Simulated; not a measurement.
**Relativity in LiPd**

```xyz
2
Lattice="2.7670 0.0000 0.0000 -1.3835 2.3963 0.0000 0.0000 0.0000 4.1490" Properties=species:S:1:pos:R:3 pbc="T T T"
Li    1.3835    0.7988    0.0000
Pd    0.0000    0.0000    2.0745
```

Atoms are numbered in the order listed.

The cell is COD entry 1540314, as deposited and not checked against the literature; nothing was relaxed.

Spin polarisation is left out, and whether a magnetic state lies lower isn't shown here.

One fixed cell is solved with PBE by LAPW (all electrons) under different relativistic treatments. Pressure is positive in compression.

Numerical set-up: a Γ-centred 14×14×8 k mesh, Fermi–Dirac smearing of 0.05 eV, basis error target 0.25 meV/atom, no spin polarisation.

```json
{"setting": "scalar-relativistic", "P (GPa)": "2.32", "lowest level at Γ above −25 eV, from the valence-band top or, without a gap, the Fermi level (eV)": "-5.90"}
{"setting": "non-relativistic", "P (GPa)": "?", "lowest level at Γ above −25 eV, from the valence-band top or, without a gap, the Fermi level (eV)": "?"}
{"setting": "with spin–orbit coupling", "P (GPa)": "2.29", "lowest level at Γ above −25 eV, from the valence-band top or, without a gap, the Fermi level (eV)": "-5.91"}
```

Question: What belongs in the row "non-relativistic", column "P (GPa)"?

Answer: 7.02.

Question: Give the missing entry: row "non-relativistic", column "lowest level at Γ above −25 eV, from the valence-band top or, without a gap, the Fermi level (eV)".

Answer: -5.32.

Cost: 3 timed runs behind this (inputs of 2 atoms) took 42 s to 4.3 min of wall time each, on one thread of Arm Neoverse N1 or Arm Neoverse V2. Launch command: `dft run input.yaml --threads 1 --pin off --max-ram 2048MiB --backend cpu --events-out ev --progress --plain --runs-dir out`. The hosts were shared, so the times are rough. The program was a development build.
